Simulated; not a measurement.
**Zone-centre modes in ZnNi**

All numbers below come from DFT PBE, scalar-relativistic, plane waves, PAW. Cutoff 420 eV, Γ-centred 18×18×18 k-points, Gaussian smearing of 0.15 eV. No spin polarisation. A magnetic state may lie lower.

Reference structure (relaxed at this level; it needn't be the usual structure):

```
Zn Ni
1.0
     2.71344    2.71344    0.00000
     2.71344   -2.71344    0.00000
    -2.71344    0.00000   -3.27958
Zn Ni
2 2
Cartesian
  1.3567 -1.3567 -1.6398
  1.3567 1.3567 -1.6398
  0.0000 0.0000 0.0000
  2.7134 0.0000 0.0000
```

Harmonic modes by finite displacements of 0.02 Å, without the LO–TO term. The cell doubles the primitive one, so its zone centre also holds the primitive cell's point q = (1/2, 1/2, 1/2).

Question: At this geometry, is the structure stable against these modes?

Answer: Yes: no mode is imaginary beyond 10 cm⁻¹, and only the three translations lie near zero.

Question: List the wavenumbers in cm⁻¹.

Answer: 0, 0, 0, 175, 178, 190, 190, 205, 205, 208, 208, 247.

Cost: 1 run of about 15 core-minutes, on Arm Neoverse N1 (shared hosts).